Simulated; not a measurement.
Na2SnF6 — Sn-119 Mössbauer parameters

Cell: a Materials Project structure (computed, not necessarily an observed phase), atoms as given.

```cif
data_Na2SnF6
_symmetry_space_group_name_H-M 'P4_2/mnm'
_symmetry_Int_Tables_number 136
_cell_length_a 5.0226
_cell_length_b 5.0226
_cell_length_c 10.0306
_cell_angle_alpha 90.000
_cell_angle_beta 90.000
_cell_angle_gamma 90.000
loop_
_atom_site_label
_atom_site_type_symbol
_atom_site_symmetry_multiplicity
_atom_site_Wyckoff_symbol
_atom_site_fract_x
_atom_site_fract_y
_atom_site_fract_z
Na Na 4 e 0.0000 0.0000 0.3362
Sn Sn 2 a 0.0000 0.0000 0.0000
F7 F 4 f 0.7208 0.7208 0.0000
F11 F 8 j 0.6877 0.6877 0.3537
```

One atom of each set is listed.

All values are calculated (DFT, r2SCAN, plane waves and PAW, scalar-relativistic, 500 eV cutoff, Γ-centred 4×4×2 k-points, Fermi–Dirac smearing 0.02 eV), not measured.

Isomer shifts (against SnO₂) follow from the electron density at the nucleus, δ = α(ρ − ρ₀), with α = 0.093 mm s⁻¹ a₀³ and ρ₀ = 183072.84 a₀⁻³ from a line fitted to 8 measured compounds at this level of theory (rms miss 0.14 mm/s). ΔE_Q = ½eQV_zz(1 + η²/3)^½ with Q = -0.132 b for the 23.9 keV state.

Q: Where do the absorption lines lie?

A: Sn (2 atoms a cell): δ = -0.33, |ΔE_Q| = 0.30 mm/s, a doublet too narrow to resolve, seen as one line at -0.33 mm/s.

Without spin–orbit coupling (the program notes it for Sn) the gradients can shift by some per cent, and by up to a factor of two, as the program warns. With these PAW files V_zz is typically within 2 to 3 % of all-electron values, but misses above 10 % occur on Sn.

Cost: the run behind this (18 atoms in its input) took 78 s on one thread of Intel Xeon Platinum 8488C (Sapphire Rapids). Command: `dft run input.yaml --threads 1 --pin off --max-ram 2560MiB --backend cpu --events-out ev --progress --plain --runs-dir out`. The host was shared with other jobs. The program was a development build.
